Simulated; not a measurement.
# Ba4Ta2O9: 17O NMR of the central transition

Cell: a Materials Project structure (computed, not necessarily an observed phase).

```cif
data_Ba4Ta2O9
_symmetry_space_group_name_H-M 'P-3c1'
_symmetry_Int_Tables_number 165
_cell_length_a 6.2648
_cell_length_b 6.2648
_cell_length_c 15.9312
_cell_angle_alpha 90.000
_cell_angle_beta 90.000
_cell_angle_gamma 120.000
loop_
_atom_site_label
_atom_site_type_symbol
_atom_site_symmetry_multiplicity
_atom_site_Wyckoff_symbol
_atom_site_fract_x
_atom_site_fract_y
_atom_site_fract_z
Ba1 Ba 4 d 0.3333 0.6667 0.5322
Ba2 Ba 4 d 0.3333 0.6667 0.7947
Ta Ta 4 c 0.0000 0.0000 0.6525
O13 O 6 f 0.0000 0.7649 0.2500
O14 O 12 g 0.0363 0.7423 0.9025
```

One atom of each set is listed.

Method: Kohn–Sham DFT, r2SCAN, plane waves and PAW, scalar-relativistic, 500 eV cutoff, Γ-centred 4×4×2 k-points, Fermi–Dirac smearing 0.02 eV.

17O has I = 5/2 and Q = -25.58 mb (Pyykkö 2018); at 21.1 T its Larmor frequency is ν₀ = 121.8 MHz. Only the quadrupole interaction is simulated: positions count from each site's isotropic chemical shift, and J coupling is left out, as are shift anisotropy and dipolar coupling, which fast spinning averages.

The O sites: O13 (6 atoms; 2 Ta at 2.14 Å, 2 Ba at 2.56 Å); O14 (12 atoms; 1 Ta at 1.95 Å; also 3 Ba at 2.66–2.97 Å).

Fitted components of the simulated spectrum:

```
component  |C_Q| (MHz)     η
        A         1.04  0.49
        B         2.43  0.51
```

Question: Which site most likely gives which component?

Answer: By the calculation, A is O14, B is O13. Like point charges on the first shell alone (each adding as 1/d³) would put O14 above O13: the kind of neighbour, the covalent part of each bond and the atoms beyond the first shell count as well.

The largest force is 0.5 eV/Å, so the atoms aren't at the calculated equilibrium and relaxing them would move these values. Without spin–orbit coupling the gradients at and beside Ta can be off by some per cent, at some sites by more.

Run time: the run behind this (30 atoms in its input) took 2 min (wall time) on one thread of Arm Neoverse V2. Launch command: `dft run input.yaml --threads 1 --pin off --max-ram 2560MiB --backend cpu --events-out ev --progress --plain --runs-dir out`. The host was shared with other jobs. The program was a development build.
